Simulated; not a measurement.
Input and command of a calculation (plane waves; scalar-relativistic PAW potentials unless the input names others):

```yaml
crystal:
  lattice:
    - [0.0, 2.182673097, 2.182673097]
    - [2.182673097, 0.0, 2.182673097]
    - [2.182673097, 2.182673097, 0.0]
  atoms:
    - { symbol: Ti, position: [0.0, 0.0, 0.0] }
    - { symbol: O, position: [0.5, 0.5, 0.5] }
basis:
  ecutwfc: 420
kpoints:
  mp_grid: { grid: [16, 16, 16] }
hamiltonian:
  xc: pbe
scf:
  occupations: { method: gaussian, width: 0.1 }
  convergence: { dr2_threshold: 1.0e-20 }
  max_iter: 75
output:
  forces: true
  eigenvalues: true
  stress: true
```

```bash
dft run input.yaml --threads 1 --pin off --max-ram 2560MiB --backend cpu --events-out ev --progress --plain --runs-dir out
```

Abridged log:
```
Basis set: ecut = 420 eV, 411 PW (Γ), exchange–correlation on 48×48×48 points (8 copies of the dense FFT grid, shifted against one another)
Bands: 13, of which v1, the nominal top of the filled ones, is band 9 counted from 1 (8 counted from 0)
Symmetry: 48 space group operations
k-points: 145 of 4096
SCF iter   1: F=—  HF=-3069.143505 eV  |F-HF|=—  |Δ(HF+E_count)|=         —  Δρ=3.71e-3  dr2=2.47e-3  ethr=1.77e-3  ⟨swp⟩=4.4  Hψ=8487  notcnv=0
SCF iter   2: F=—  HF=-3069.142917 eV  |F-HF|=—  |Δ(HF+E_count)|=   5.88e-4  Δρ=2.27e-3  dr2=1.05e-3  ethr=1.37e-5  ⟨swp⟩=1.1  Hψ=3054  notcnv=0
SCF iter   3: F=—  HF=-3069.142811 eV  |F-HF|=—  |Δ(HF+E_count)|=   1.06e-4  Δρ=3.93e-4  dr2=3.26e-5  ethr=5.82e-6  ⟨swp⟩=2.0  Hψ=2154  notcnv=0  defer=2
SCF iter   4: F=—  HF=-3069.142831 eV  |F-HF|=—  |Δ(HF+E_count)|=   2.07e-5  Δρ=2.76e-4  dr2=1.03e-5  ethr=1.81e-7  ⟨swp⟩=2.0  Hψ=2538  notcnv=0  defer=2
SCF iter   5: F=—  HF=-3069.142829 eV  |F-HF|=—  |Δ(HF+E_count)|=   2.31e-6  Δρ=5.52e-5  dr2=5.34e-7  ethr=5.70e-8  ⟨swp⟩=2.2  Hψ=2650  notcnv=0  defer=2
SCF iter   6: F=—  HF=-3069.142828 eV  |F-HF|=—  |Δ(HF+E_count)|=   1.20e-6  Δρ=1.58e-5  dr2=4.14e-8  ethr=2.97e-9  ⟨swp⟩=2.3  Hψ=2377  notcnv=0  defer=2
SCF iter   7: F=—  HF=-3069.142828 eV  |F-HF|=—  |Δ(HF+E_count)|=   8.18e-9  Δρ=7.36e-7  dr2=9.47e-11  ethr=2.30e-10  ⟨swp⟩=2.0  Hψ=2442  notcnv=0  defer=2
SCF iter   8: F=—  HF=-3069.142828 eV  |F-HF|=—  |Δ(HF+E_count)|=  2.73e-12  Δρ=7.53e-8  dr2=1.05e-12  ethr=5.26e-13 (applied; sched 1.00e-12)  ⟨swp⟩=2.0  Hψ=2483  notcnv=0  defer=2
SCF iter   9: F=—  HF=-3069.142828 eV  |F-HF|=—  |Δ(HF+E_count)|=  4.55e-13  Δρ=3.63e-9  dr2=1.48e-15  ethr=5.84e-15 (applied; sched 1.00e-12)  ⟨swp⟩=2.0  Hψ=2494  notcnv=0  defer=6
SCF iter  10: F=—  HF=-3069.142828 eV  |F-HF|=—  |Δ(HF+E_count)|=  4.55e-13  Δρ=2.18e-10  dr2=6.79e-18  ethr=8.21e-18 (applied; sched 1.00e-12)  ⟨swp⟩=2.1  Hψ=3034  notcnv=0  defer=6
SCF iter  11: F=—  HF=-3069.142828 eV  |F-HF|=—  |Δ(HF+E_count)|=  9.09e-13  Δρ=1.88e-11  dr2=3.63e-20  ethr=9.19e-19 (applied; sched 1.00e-12)  ⟨swp⟩=1.0  Hψ=1879  notcnv=0  defer=6
SCF iter  12: F=-3069.142828 eV  HF=-3069.142828 eV  |F-HF|=0.00e0  |Δ(HF+E_count)|=    0.00e0  Δρ=7.03e-12  dr2=7.07e-21  ethr=1.00e-12  ⟨swp⟩=1.1  Hψ=2534  notcnv=0
SCF 1 converged in 12 iterations: F = -3069.142828 eV  dr2 = 7.07e-21
SCF converged after 12 iterations
Free energy (F): -3069.142828 eV
Harris-Foulkes:  -3069.142828 eV  (|F-HF|=0.00e0)
Internal energy: -3069.135742 eV  (E = F + TS)
E sigma→0 (E₀):  -3069.139285 eV
Entropy (-TS):   -0.007086 eV (-3.543 meV/atom)
Fermi energy:    16.353894 eV
--- Forces (eV/Å), atoms counted from 1 ---
  atom   1  Ti     0.00000000     0.00000000     0.00000000
  atom   2  O      0.00000000     0.00000000     0.00000000
--- Stress (GPa, compression-positive) ---
      -11.383662       0.000000       0.000000
        0.000000     -11.383662       0.000000
        0.000000       0.000000     -11.383662
  P = ⅓ Tr σ = -11.3837 GPa (-113.837 kbar)
```

One setting here is needlessly strict: a threshold far tighter than needed (scf.convergence.dr2_threshold: not typed → 1e-20). It leaves the result as it was and can only cost iterations: the run converged in 12 SCF iterations (reference: 6) with an energy at zero smearing within 0.01 meV/atom of the reference's, pressure -11.38 GPa, largest force 0.000 eV/Å, no gap on the mesh. A reference run from the same start on usual settings converged with pressure -11.38 GPa, largest force 0.000 eV/Å, no gap on the mesh.

It took 1.7 s on 1 thread of Intel(R) Xeon(R) 6975P-C (Granite Rapids), on a shared host, peak memory 0.45 GiB.